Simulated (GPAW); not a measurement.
Ge:

```
CELL_PARAMETERS angstrom
4.05040 0.00000 0.00000
-2.02520 3.50775 0.00000
0.00000 0.00000 10.99336
ATOMIC_POSITIONS crystal
Ge 0.66667 0.33333 0.41485
Ge 0.33333 0.66667 0.91485
Ge 0.00000 0.00000 0.47745
Ge 0.00000 0.00000 0.97745
```

This isn't the form of Ge at room conditions, which is diamond.

```yaml
Program: GPAW 26.7.0
Task: relaxation of cell and atoms
Functional: PBEsol
Dispersion: D3(BJ)
Potentials_or_basis: PAW data sets generated in the run's folder for this functional
Cutoff: 600 eV
Basis: pw
k_mesh: 7 × 7 × 2
Occupations: fermi-dirac, width 0.05 eV
Spin: no spin polarisation
```

At the start: pressure -2.2 GPa; volume 39.05 Å³/atom.

Where does the relaxation end?

Over 33 steps the energy falls by 540.9 meV/atom and the volume is 18.76 Å³/atom (-52.0 %); space group P6_3/mmc (No. 194, to 0.05 Å).

Step by step:
| step | energy change (eV) | largest force (eV/Å) | pressure (GPa) | volume (Å³) |
| --- | --- | --- | --- | --- |
| 1 | 0.0000 | 0.1158 | -2.24 | 156.19 |
| 2 | -0.0133 | 0.0888 | -2.05 | 155.28 |
| 3 | -0.0650 | 0.1470 | -0.11 | 147.43 |
| 4 | -0.0677 | 0.1214 | -0.28 | 147.78 |
| 5 | -0.0792 | 0.0338 | -0.70 | 147.69 |
| 6 | -0.1034 | 0.1293 | -1.20 | 145.26 |
| 7 | -0.1548 | 0.3896 | -1.78 | 137.80 |
| 8 | -0.2129 | 0.5345 | -2.19 | 130.33 |
| 9 | -0.3054 | 0.5009 | -2.52 | 123.03 |
| 10 | -0.4443 | 0.4321 | -2.66 | 115.98 |
| 11 | -0.6113 | 0.3427 | -2.62 | 109.38 |
| 12 | -0.8052 | 0.1760 | -2.43 | 103.33 |
| 13 | -1.0229 | 0.0765 | -1.90 | 97.87 |
| 14 | -1.2799 | 0.3342 | -0.89 | 93.08 |
| 15 | -1.5103 | 0.2728 | -0.79 | 89.45 |
| 16 | -1.6528 | 0.3053 | -2.19 | 85.77 |
| 17 | -1.6883 | 0.3619 | -0.36 | 81.07 |
| 18 | -1.7051 | 0.3876 | -0.90 | 82.11 |
| 19 | -1.7131 | 0.4197 | -0.44 | 81.55 |
| 20 | -1.7306 | 0.4902 | 1.11 | 79.63 |
| 21 | -1.7432 | 0.5000 | 1.68 | 78.77 |
| 22 | -1.8324 | 0.6111 | 3.10 | 75.65 |
| 23 | -1.9676 | 0.6438 | 6.17 | 70.58 |
| 24 | -1.8350 | 0.4886 | 11.83 | 66.79 |
| 25 | -2.0409 | 0.4278 | 5.12 | 70.80 |
| 26 | -2.0723 | 0.3296 | 3.75 | 71.55 |
| 27 | -2.1120 | 0.1126 | 1.37 | 73.37 |
| 28 | -2.1348 | 0.0572 | 0.10 | 74.60 |
| 29 | -2.1464 | 0.0181 | -0.48 | 75.31 |
| 30 | -2.1597 | 0.0112 | -0.68 | 75.75 |
| 31 | -2.1574 | 0.0011 | -0.21 | 75.15 |
| 32 | -2.1622 | 0.0031 | -0.13 | 75.11 |
| 33 | -2.1635 | 0.0017 | -0.01 | 75.04 |

Final structure:
```
Ge
1.0
     3.74626    0.00000    0.00000
    -1.87313    3.24436    0.00000
     0.00000    0.00000    6.17376
Ge
4
Cartesian
  1.8731 1.0815 1.9824
  0.0000 2.1629 5.0693
  0.0000 0.0000 3.5263
  0.0000 0.0000 6.6132
```

Caveat: the real-space grid changes only in steps as the cell moves; the volume moved by over 15 % at a fixed basis, so the end points are rough; pairwise dispersion overbinds metals, which lowers pressure and volume.

Timing: the PBEsol+D3(BJ) cell relaxation behind this (4 atoms in its input) took 9.3 min of wall time on one thread of Arm Neoverse V2. The host was shared with other jobs, which can slow a run.
